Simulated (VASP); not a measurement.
# BN: X-ray absorption at a core edge

BN, F-43m (no. 216), 54 atoms in the cell. PBE, X-ray absorption, supercell core hole; PAW potentials B_GW, N_GW (PBE set).

Element with the hole: B; Shell: 1s; Electrons taken from the shell: 1; Excited electron: added to the valence; Approximation: final; Cell repeated: 3 × 3 × 3; k-point spacing (1/Å): 0.2.

## Input

INCAR:
```
GGA = PE
PREC = Normal
ENCUT = 500
EDIFF = 1E-5
LREAL = Auto
LASPH = T
ALGO = Normal
NELM = 120
LWAVE = F
LCHARG = F
ISMEAR = 0
SIGMA = 0.1
ICORELEVEL = 2
CLNT = 1
CLN = 1
CLL = 0
CLZ = 1
CH_LSPEC = T
CH_SIGMA = 0.3
CH_NEDOS = 2000
CH_AMPLIFICATION = 540.0
NBANDS = 440
```

KPOINTS:
```
Automatic mesh
0
Gamma
  6 6 6
  0 0 0
```

POSCAR:
```
BN
1.0
    0.0000000000      5.4390030000      5.4390030000
    5.4390030000      0.0000000000      5.4390030000
    5.4390030000      5.4390030000      0.0000000000
B B N
1 26 27
Direct
    0.0000000000      0.0000000000      0.0000000000
    0.0000000000      0.0000000000      0.3333333333
    0.0000000000      0.0000000000      0.6666666667
    0.0000000000      0.3333333333      0.0000000000
    0.0000000000      0.3333333333      0.3333333333
    0.0000000000      0.3333333333      0.6666666667
    0.0000000000      0.6666666667      0.0000000000
    0.0000000000      0.6666666667      0.3333333333
    0.0000000000      0.6666666667      0.6666666667
    0.3333333333      0.0000000000      0.0000000000
    0.3333333333      0.0000000000      0.3333333333
    0.3333333333      0.0000000000      0.6666666667
    0.3333333333      0.3333333333      0.0000000000
    0.3333333333      0.3333333333      0.3333333333
    0.3333333333      0.3333333333      0.6666666667
    0.3333333333      0.6666666667      0.0000000000
    0.3333333333      0.6666666667      0.3333333333
    0.3333333333      0.6666666667      0.6666666667
    0.6666666667      0.0000000000      0.0000000000
    0.6666666667      0.0000000000      0.3333333333
    0.6666666667      0.0000000000      0.6666666667
    0.6666666667      0.3333333333      0.0000000000
    0.6666666667      0.3333333333      0.3333333333
    0.6666666667      0.3333333333      0.6666666667
    0.6666666667      0.6666666667      0.0000000000
    0.6666666667      0.6666666667      0.3333333333
    0.6666666667      0.6666666667      0.6666666667
    0.0833333333      0.0833333333      0.0833333333
    0.0833333333      0.0833333333      0.4166666667
    0.0833333333      0.0833333333      0.7500000000
    0.0833333333      0.4166666667      0.0833333333
    0.0833333333      0.4166666667      0.4166666667
    0.0833333333      0.4166666667      0.7500000000
    0.0833333333      0.7500000000      0.0833333333
    0.0833333333      0.7500000000      0.4166666667
    0.0833333333      0.7500000000      0.7500000000
    0.4166666667      0.0833333333      0.0833333333
    0.4166666667      0.0833333333      0.4166666667
    0.4166666667      0.0833333333      0.7500000000
    0.4166666667      0.4166666667      0.0833333333
    0.4166666667      0.4166666667      0.4166666667
    0.4166666667      0.4166666667      0.7500000000
    0.4166666667      0.7500000000      0.0833333333
    0.4166666667      0.7500000000      0.4166666667
    0.4166666667      0.7500000000      0.7500000000
    0.7500000000      0.0833333333      0.0833333333
    0.7500000000      0.0833333333      0.4166666667
    0.7500000000      0.0833333333      0.7500000000
    0.7500000000      0.4166666667      0.0833333333
    0.7500000000      0.4166666667      0.4166666667
    0.7500000000      0.4166666667      0.7500000000
    0.7500000000      0.7500000000      0.0833333333
    0.7500000000      0.7500000000      0.4166666667
    0.7500000000      0.7500000000      0.7500000000
```

Commands:
```
cat potpaw_PBE.64/B_GW/POTCAR potpaw_PBE.64/B_GW/POTCAR potpaw_PBE.64/N_GW/POTCAR > POTCAR
mpirun -np 4 vasp_std > vasp.out
```

## Result

- Onset on the program's own scale (eV): 195.4
- Main peak above the onset (eV): 1.4

Peaks of the broadened spectrum:

| Above the onset (eV) | Height relative to the largest peak |
|---|---|
| 1.4 | 1.00 |
| 7.5 | 0.20 |
| 9.3 | 0.19 |
| 19.1 | 0.58 |

Spectrum, largest value 1:

| Energy from the onset (eV) | Intensity |
|---|---|
| -3 | 0.00 |
| -2 | 0.01 |
| -1 | 0.10 |
| 0 | 0.48 |
| 1 | 0.94 |
| 2 | 0.91 |
| 3 | 0.65 |
| 4 | 0.37 |
| 5 | 0.28 |
| 6 | 0.21 |
| 7 | 0.19 |
| 8 | 0.19 |
| 9 | 0.19 |
| 10 | 0.17 |
| 11 | 0.10 |
| 12 | 0.06 |
| 13 | 0.06 |
| 14 | 0.09 |
| 15 | 0.08 |
| 16 | 0.07 |
| 17 | 0.09 |
| 18 | 0.25 |
| 19 | 0.57 |
| 20 | 0.35 |

The onset is where the spectrum, broadened by 0.6 eV, first reaches half the height of its first peak; its absolute energy rests on the level of a frozen core, so only differences between like runs count.

VASP 6.6.1 took 830 s on 4 cores (AMD EPYC 9R14 (Zen 4)), a shared host.
